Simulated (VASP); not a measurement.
A run of VASP 6.6.1 is set up as follows.

File INCAR:

```
SYSTEM = FeSb2
ALGO = Fast
EDIFF = 1E-7
ENCUT = 520
GGA = PE
ISIF = 2
ISMEAR = 0
LASPH = .TRUE.
LCHARG = .TRUE.
LELF = .TRUE.
LREAL = .FALSE.
LVHAR = .TRUE.
LWAVE = .FALSE.
NBANDS = 27
NELM = 100
PREC = Accurate
SIGMA = 0.1
```

KPOINTS

```
k-points
0
G
  6 6 12
  0 0 0
```

POSCAR

```
FeSb2
1.0
    5.8328000000      0.0000000000      0.0000000000
    0.0000000000      6.5376000000      0.0000000000
    0.0000000000      0.0000000000      3.1973000000
Fe Sb
2 4
Direct
    0.0000000000      0.0000000000      0.0000000000
    0.5000000000      0.5000000000      0.5000000000
    0.1875000000      0.3579000000      0.0027000000
    0.8125000000      0.6421000000      0.0027000000
    0.3125000000      0.8579000000      0.5027000000
    0.6875000000      0.1421000000      0.5027000000
```

Potentials or basis: VASP PAW PBE potentials, release 64 (Fe, Sb).

Run with:

```console
$ cat potpaw_PBE.64/Fe/POTCAR potpaw_PBE.64/Sb/POTCAR > POTCAR
$ mpirun -np 1 vasp_std > vasp.out
```

**Question.** What does it give for the band gap on the k mesh?

**Answer.** None (metal or under the smearing width).

**Question.** What does it give for the largest force?

**Answer.** 0.408 eV/Å.

**Question.** Predict the pressure.

**Answer.** -0.8 GPa.

Stress tensor (GPa, compression positive):
```
-0.12  0.00  0.00
 0.00 -0.49  0.00
 0.00  0.00 -1.92
```

The run has no spin-orbit coupling, so splittings on Sb are missing. Spin polarisation is off, so any magnetic state and its effect on volume and gap are missing.

The PBE single point behind this (6 atoms in its input) took 4.9 min (wall time) on one MPI rank of Intel Xeon Platinum 8488C (Sapphire Rapids). The host was shared, so the time is rough.
